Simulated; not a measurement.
# NaTiS2: response to strain, part 2 of 2

Aim: deform NaTiS2 (zz strain of -1 %) and compute stress, forces and field gradients with LAPW, PAW and all-electron datasets made for the crystal.

DFT LDA; a database cell (COD). «Crystal datasets» are all-electron PAW datasets made for this crystal. The steps go on from the part before.

### 5 All-electron PAW on datasets made for the crystal

input.yaml reads:

```yaml
crystal:
  lattice:
    - [1.7344995398, 1.0014137762, 6.7914]
    - [-1.7344995398, 1.0014137762, 6.7914]
    - [0.0, -2.0028275524, 6.7914]
  atoms:
    - { symbol: Na, position: [0.5, 0.5, 0.5] }
    - { symbol: Ti, position: [0.0, 0.0, 0.0] }
    - { symbol: S, position: [0.274, 0.274, 0.274] }
    - { symbol: S, position: [0.726, 0.726, 0.726] }
kpoints:
  mp_grid: { grid: [11, 11, 11] }
scf:
  occupations: { method: fermi_dirac, width: 0.08 }
hamiltonian:
  xc: lda
  pseudopotentials: { kind: all_electron, datasets: crystal }
output:
  forces: true
  stress: true
  eigenvalues: true
  efg: { contact_densities: true }
```

The run is started by

```console
dft run input.yaml --threads 1 --pin off --max-ram 4096MiB --backend cpu --events-out ev --progress --plain --runs-dir out
```

Output:

```text
basis.fft_grid_basis auto: the FFT boxes are laid along the combinations [[1, 0, -1], [0, 1, -1], [0, 0, 1]] of the cell's own vectors, 3.469, 3.469 and 7.081 Å long. The dense box has 20×20×40 points. Along the cell's own vectors, as sized, it would have 40×40×40, 4.00 times as many. Of the 12 symmetry operations that the crystal satisfies within crystal.symmetry.tolerance (time reversal apart; of a slab, those that keep its plane) the dense box along the cell's own vectors carries 12, and the one as laid loses 8 of those. basis.fft_grid_basis: typed keeps the cell's own vectors: state it where this run's energies or levels are differenced outside the engine with another run's, or held beside a run that keeps those vectors.
hamiltonian.pseudopotentials.datasets: crystal makes datasets for this crystal and solves the spheres of its atoms anew in each pass: cutoff 280.0 eV, the density's 1120.0 eV; for an error of 0.50 meV an atom under PBE, 2.0 meV for the cell; an energy difference from a run of another recipe may be off by several times the error for the cell, under r2SCAN by more, where some 0.1 meV an atom stays at smaller errors; Na in spheres of 1.376 Å, 9 of its electrons in bands; S in spheres of 1.074 Å, 6 of its electrons in bands; Ti in spheres of 1.259 Å, 12 of its electrons in bands
Engine: dft
Pseudopotentials: kind: all_electron
Pseudopotential: Na, paw, valence charge 9, recommended cutoff 280 eV (normal), Koelling and Harmon's equation, gaussian nucleus
Pseudopotential: Ti, paw, valence charge 12, recommended cutoff 280 eV (normal), Koelling and Harmon's equation, gaussian nucleus
Pseudopotential: S, paw, valence charge 6, recommended cutoff 280 eV (normal), Koelling and Harmon's equation, gaussian nucleus
Functional definition: SPW92
  exchange = slater_x
  correlation = pw_c
Crystal: 4 atoms, lattice volume = 70.778 Å³
Basis set: ecut = 280 eV, 757 PW (Γ), FFT grids on a1−a3, a2−a3, a3
Bands: 21, of which v1, the nominal top of the filled ones, is band 17 counted from 1 (16 counted from 0)
Symmetry: 12 space group operations
Space group: R-3m (ITA 166), of the structure as read, at distance tolerance 4.1e-5 Å
k-points: 146 of 1331
Non-local potential: Na, projectors of the file, l = 0: 2, l = 1: 2
Non-local potential: Ti, projectors of the file, l = 0: 2, l = 1: 2, l = 2: 2
Non-local potential: S, projectors of the file, l = 0: 1, l = 1: 1, l = 2: 2
PAW form: soft (Blöchl's): semilocal exchange-correlation on the pseudo side does not see the compensation charge
PAW one-centre angular grid: Na, 110 points (default); XC on its mesh's 2019 points in the sphere
PAW one-centre angular grid: Ti, 590 points (default); XC on its mesh's 1923 points in the sphere
PAW one-centre angular grid: S, 110 points (default); XC on its mesh's 1907 points in the sphere
Initial density: superposition of atomic densities (neutral atoms: chi_scale 0, normalization atom)
Initial wavefunctions: pseudopotential atomic-orbital guess
Functional: x = slater, c = lda
iter 1 solved again at ethr=1.02e-2 eV; its pass at ethr=1.00e-1 eV (dr2=3.36e0 eV) is discarded
SCF iter   1: F=—  HF=-49251.082187 eV  |F-HF|=—  |Δ(HF+E_count)|=         —  Δρ=4.69e-2  dr2=3.34e0  ethr=1.02e-2  ⟨swp⟩=2.2  Hψ=15719  notcnv=0
preconditioner: auto → Kerker (q_TF=auto, 2.402 Å⁻¹)  [metal: Δε(μ)=0.025 eV  Ē_g=8.474 eV  σ=0.080 eV  W_gap=0.08  n_scr=16 (ndim 8)  ℏωp=18.2 eV  f_vac=0.000  D(μ)=3.19/eV (n_scr^D=30)]
SCF iter   2: F=—  HF=-49250.501599 eV  |F-HF|=—  |Δ(HF+E_count)|=   5.81e-1  Δρ=2.32e-2  dr2=1.70e0  ethr=1.01e-2  ⟨swp⟩=2.6  Hψ=6263  notcnv=0  defer=1
SCF iter   3: F=—  HF=-49250.221273 eV  |F-HF|=—  |Δ(HF+E_count)|=   2.80e-1  Δρ=1.19e-2  dr2=5.70e-1  ethr=5.15e-3  ⟨swp⟩=3.7  Hψ=6559  notcnv=0  defer=16
SCF iter   4: F=—  HF=-49250.102913 eV  |F-HF|=—  |Δ(HF+E_count)|=   1.18e-1  Δρ=8.24e-3  dr2=2.50e-1  ethr=1.73e-3  ⟨swp⟩=3.3  Hψ=8407  notcnv=0  defer=3
SCF iter   5: F=—  HF=-49250.056277 eV  |F-HF|=—  |Δ(HF+E_count)|=   4.66e-2  Δρ=7.73e-3  dr2=5.61e-2  ethr=7.57e-4  ⟨swp⟩=4.6  Hψ=7804  notcnv=0  defer=3
SCF iter   6: F=—  HF=-49250.047340 eV  |F-HF|=—  |Δ(HF+E_count)|=   8.94e-3  Δρ=2.06e-3  dr2=5.90e-3  ethr=1.70e-4  ⟨swp⟩=3.1  Hψ=6427  notcnv=0  defer=5
SCF iter   7: F=—  HF=-49250.048007 eV  |F-HF|=—  |Δ(HF+E_count)|=   6.67e-4  Δρ=1.76e-3  dr2=3.17e-3  ethr=1.79e-5  ⟨swp⟩=4.0  Hψ=9316  notcnv=0
SCF iter   8: F=—  HF=-49250.047682 eV  |F-HF|=—  |Δ(HF+E_count)|=   3.25e-4  Δρ=5.67e-4  dr2=3.62e-4  ethr=9.61e-6  ⟨swp⟩=2.2  Hψ=5655  notcnv=0  defer=1
iter 9 solved again at ethr=9.76e-8 eV; its pass at ethr=1.10e-6 eV (dr2=3.22e-5 eV) is discarded
SCF iter   9: F=—  HF=-49250.047652 eV  |F-HF|=—  |Δ(HF+E_count)|=   2.94e-5  Δρ=1.76e-4  dr2=3.08e-5  ethr=9.76e-8  ⟨swp⟩=3.0  Hψ=12096  notcnv=0
SCF iter  10: F=—  HF=-49250.047648 eV  |F-HF|=—  |Δ(HF+E_count)|=   4.45e-6  Δρ=6.32e-5  dr2=4.54e-6  ethr=9.32e-8  ⟨swp⟩=2.5  Hψ=5702  notcnv=0
SCF iter  11: F=—  HF=-49250.047648 eV  |F-HF|=—  |Δ(HF+E_count)|=   6.22e-8  Δρ=2.43e-5  dr2=6.83e-7  ethr=1.38e-8  ⟨swp⟩=3.8  Hψ=6568  notcnv=0
SCF iter  12: F=-49250.047648 eV  HF=-49250.047648 eV  |F-HF|=3.59e-8  |Δ(HF+E_count)|=   6.66e-8  Δρ=7.03e-6  dr2=5.74e-8  ethr=2.07e-9  ⟨swp⟩=4.0  Hψ=6245  notcnv=0
SCF 1 converged in 12 iterations: F = -49250.047635 eV  dr2 = 5.74e-8
  Residual-converged pass: ⟨swp⟩=4.9  Hψ=9916  notcnv=0  max |occ|·‖R‖ = 6.6e-6 eV (tolerance 6.7e-6 eV)  dr2=6.41e-8  dr2_onsite=1.41e-8  max |Δocc| = 7.4e-9
SCF converged after 12 iterations
Free energy (F): -49250.047635 eV
Harris-Foulkes:  -49250.047636 eV  (|F-HF|=3.59e-8)
Internal energy: -49249.985233 eV  (E = F + TS)
E sigma→0 (E₀):  -49250.016434 eV
Entropy (-TS):   -0.062403 eV (-15.601 meV/atom)
Past the cutoff: the bands carry plane waves up to 1.75 times it, of which those up to 1.5 times it add -0.000331 eV an atom, each by itself; the spheres take 0.000193 eV an atom off the energy for waves past 1.75 times it
By the cutoff:   a pressure is off by up to 0.006 GPa (1.2 times the spheres' own share and the shells' term, over an atom's volume, and 0.004 GPa: a bound that held against runs at twice the plane waves)
Past the cutoffs: a stress includes 0.0004 GPa for waves and charges beyond them, in addition to the slope of what the spheres take
In the spheres:  the bands' charges fall short by 1.3e-6 e at most (sound up to 1e-3)
Fermi energy:    9.411580 eV
--- Per-component energies (eV) ---
  The terms above E_closure are by the made datasets' own strengths, without shells solved beside the bands.
--- Forces (eV/Å), atoms counted from 1 ---
  atom   1  Na    -0.00000000     0.00000000    -0.00000000
  atom   2  Ti     0.00000000    -0.00000000     0.00000000
  atom   3  S     -0.00000000    -0.00000000    -2.94836049
  atom   4  S      0.00000000     0.00000000     2.94836049
  max |Σ_I F_I| component: 4.44e-16 eV/Å
--- Stress (GPa, compression-positive) ---
        6.394513       0.000000       0.000000
        0.000000       6.394513       0.000000
        0.000000       0.000000       7.675210
  P = ⅓ Tr σ = 6.8214 GPa (68.214 kbar)
--- PAW observables at the nuclei: V_zz in 10²¹ V/m², potentials from the cell's mean, atoms counted from 1 ---
  atom   1  Na V_zz =    -0.671151   η = 0.0000   by run symmetry: allowed
            electrostatic potential = -976.751154 V   contact ρ = 5839.789145 e/Å³
  atom   2  Ti V_zz =    -1.811552   η = 0.0000   by run symmetry: allowed
            electrostatic potential = -2523.207401 V   contact ρ = 56466.061133 e/Å³
  atom   3  S  V_zz =    +0.356054   η = 0.0000   by run symmetry: allowed
            electrostatic potential = -1631.042256 V   contact ρ = 19619.643379 e/Å³
  atom   4  S  V_zz =    +0.356054   η = 0.0000   by run symmetry: allowed
            electrostatic potential = -1631.042256 V   contact ρ = 19619.643379 e/Å³
--- Band table (eV; the first three rows and the last of 146) ---
  k-point 0: bands = ["-47.5957", "-43.0656", "-24.2381", "-24.2381", "-24.1334", "-15.5552", "-15.5552", "-15.5481", "-5.6599", "-3.7727", "2.8653", "4.8708", "4.8708", "7.0013", "8.0789", "8.0789", "9.2432", "9.2432", "9.5291", "11.7548"]
  k-point 1: bands = ["-47.5947", "-43.0653", "-24.2502", "-24.2407", "-24.1311", "-15.5601", "-15.5563", "-15.5471", "-5.5570", "-3.7654", "2.9846", "4.6089", "4.9228", "7.2373", "7.3778", "7.7253", "9.4016", "9.5953", "9.6477", "11.9381"]
  k-point 2: bands = ["-47.5921", "-43.0645", "-24.2823", "-24.2477", "-24.1249", "-15.5734", "-15.5593", "-15.5444", "-5.2658", "-3.7472", "3.3180", "4.1419", "5.0608", "6.1250", "7.1708", "7.5238", "9.3696", "10.0046", "10.0919", "11.5594"]
  k-point 145: bands = ["-47.5947", "-43.0653", "-24.2502", "-24.2407", "-24.1311", "-15.5601", "-15.5563", "-15.5474", "-5.5082", "-3.8644", "3.5629", "4.4570", "4.9292", "6.1379", "7.3573", "7.7036", "9.3791", "9.5912", "10.6269", "11.9053"]
```

Run time: 56 s. Hardware: 1 thread of Arm Neoverse V1, shared host; peak memory 1 GiB.

In short: pressure 6.82 GPa; no gap; largest force 2.948 eV/Å; Vzz Na1 -0.67 (η = 0.00), Ti2 -1.81 (η = 0.00), S3 0.36 (η = 0.00) (10²¹ V/m²).

### 6 Stress and forces compared

Stress (GPa, compression positive):

| method | xx | yy | zz | yz | xz | xy |
| --- | --- | --- | --- | --- | --- | --- |
| LAPW | 6.40 | 6.40 | 7.68 | 0.00 | 0.00 | 0.00 |
| PAW | 6.36 | 6.36 | 7.65 | 0.00 | 0.00 | 0.00 |
| crystal datasets | 6.39 | 6.39 | 7.68 | 0.00 | 0.00 | 0.00 |

Forces (eV/Å):

| atom | LAPW x | LAPW y | LAPW z | PAW x | PAW y | PAW z | crystal datasets x | crystal datasets y | crystal datasets z |
| --- | --- | --- | --- | --- | --- | --- | --- | --- | --- |
| Na1 | 0.000 | 0.000 | 0.000 | 0.000 | 0.000 | 0.000 | 0.000 | 0.000 | 0.000 |
| Ti2 | 0.000 | 0.000 | 0.000 | 0.000 | 0.000 | 0.000 | 0.000 | 0.000 | 0.000 |
| S3 | 0.000 | 0.000 | -2.948 | 0.000 | 0.000 | -2.944 | 0.000 | 0.000 | -2.948 |
| S4 | 0.000 | 0.000 | 2.948 | 0.000 | 0.000 | 2.944 | 0.000 | 0.000 | 2.948 |

| method | pressure (GPa) | largest force (eV/Å) | Vzz Na1 (10²¹ V/m²) | Vzz Ti2 (10²¹ V/m²) | Vzz S3 (10²¹ V/m²) | SCF cycles, all passes |
| --- | --- | --- | --- | --- | --- | --- |
| LAPW | 6.82 | 2.948 | – | – | – | 11 |
| PAW | 6.79 | 2.944 | -0.66 | -1.70 | 0.36 | 7 |
| crystal datasets | 6.82 | 2.948 | -0.67 | -1.81 | 0.36 | 12 |

### 7 Summary of results

This closing draws on all 2 parts.

```
                                 quantity                                           value
                                 pressure  LAPW 6.82, PAW 6.79, crystal datasets 6.82 GPa
largest shear or deviatoric stress (LAPW)                                        0.85 GPa
```

The largest part of the stress beyond the pressure is 0.85 GPa in size, in the zz component; the atoms are carried along and not relaxed. No run of the undeformed cell stands beside it, so the pressure holds what the given cell had before the change. PAW: stress within 0.04 GPa of LAPW, forces within 5 meV/Å. Crystal datasets: stress within 0.01 GPa of LAPW, forces within 1 meV/Å.
